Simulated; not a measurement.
**MnS: the effect of target pressure**

The system is MnS.

```
Mn S
1.0
     0.00000    2.60450    2.60450
     2.60450    0.00000    2.60450
     2.60450    2.60450    0.00000
Mn S
1 1
Direct
  0.00000 0.00000 0.00000
  0.50000 0.50000 0.50000
```

Alike in all runs:

| Quantity | Value |
| --- | --- |
| Program | unnamed code |
| Task | relaxation of cell and atoms |
| Functional | PBE |
| Potentials or basis | all-electron LAPW, scalar-relativistic |
| Basis error allowed | 0.001 eV/atom |
| k mesh | 7 × 7 × 7 |
| Occupations | fermi-dirac, width 0.05 eV |
| Spin | collinear spin, ferromagnetic start |
| Starting moments | [4.0, 0.0] μB |

Each run relaxes the cell or the atoms first.

| target pressure | target pressure | relaxed volume (Å³/atom) | moment (μB) |
| --- | --- | --- | --- |
| 0 GPa | - | 16.75 | 4.58 |
| 2 GPa | 2 GPa | 16.27 | 4.52 |
| 5 GPa | 5 GPa | 15.40 | 4.28 |
| 10 GPa | 10 GPa | ? | ? |
| 20 GPa | 20 GPa | 12.90 | 3.35 |
| 30 GPa | 30 GPa | 12.16 | 3.12 |

Problem. What does the run with target pressure 10 GPa give?

Solution. Relaxed volume 14.51 Å³/atom; moment 4.07 μB.

Worked out: A parabola through the other rows of the relaxed volume, of slope -0.194 Å³/atom per GPa there, gives 14.40 Å³/atom, against the run's 14.51. A parabola through the other rows of the moment, of slope -0.0628 μB per GPa there, gives 3.90 μB, against the run's 4.07.

Caveats: the k mesh is thin for a metal, which can move the energy by tens of meV per atom; a cell with one magnetic atom can't hold antiferromagnetic order, which such compounds often take; the volume moved by over 15 % (some runs).

Run times: 6 timed runs behind this (PBE cell relaxation; inputs of 2 atoms) needed 15 to 24 s of wall time each (median 17 s), on 2 threads of Arm Neoverse V2. Launch command: `dft run input.yaml --threads 2 --pin off --max-ram 6144MiB --backend cpu --events-out ev --progress --plain --runs-dir out`. The hosts were shared, so the times are rough. The program was a development build.
